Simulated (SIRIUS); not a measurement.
# TiSi in SIRIUS: the effect of functional

TiSi:

```
CELL_PARAMETERS angstrom
1.81618 -2.11762 0.00000
1.81618 2.11762 0.00000
0.00000 0.00000 3.80393
ATOMIC_POSITIONS crystal
Ti 0.50000 0.50000 0.00000
Si 0.00000 0.00000 0.50000
```

The cell comes from a database or a generator and needn't be the stable form of this composition.

Alike in all runs:

```yaml
Program: SIRIUS 7.10.0
Task: single point
Potentials_or_basis: PseudoDojo 0.4.1 PBE standard (scalar relativistic)
Cutoff: 1152 eV
Density_cutoff: 4606 eV
k_mesh: 7 × 7 × 5
Occupations: fermi-dirac, width 0.05 eV
Spin: no spin polarisation
```

```tsv
functional	pressure (GPa)
LDA	-6.3
PBE	-0.1
PBEsol	-4.0
RPBE	2.1
revPBE	1.5
BLYP	6.6
PW91	0.3
AM05	?
BP86	0.9
GAM	-17.0
OPBE	-8.3
```

Question: What does the run with functional AM05 give?

Answer: Pressure -4.9 GPa.

Caveats: the potentials were made for another functional, which shifts forces and pressure (some runs).

Time and hardware: 10 timed runs behind this (inputs of 2 atoms) took 29 to 36 s of wall time each (median 30 s), on one thread of Arm Neoverse V2. For example: BP86 single point, 29 s; GAM single point, 36 s. Each time covers all that its run computed. The hosts were shared with other jobs.
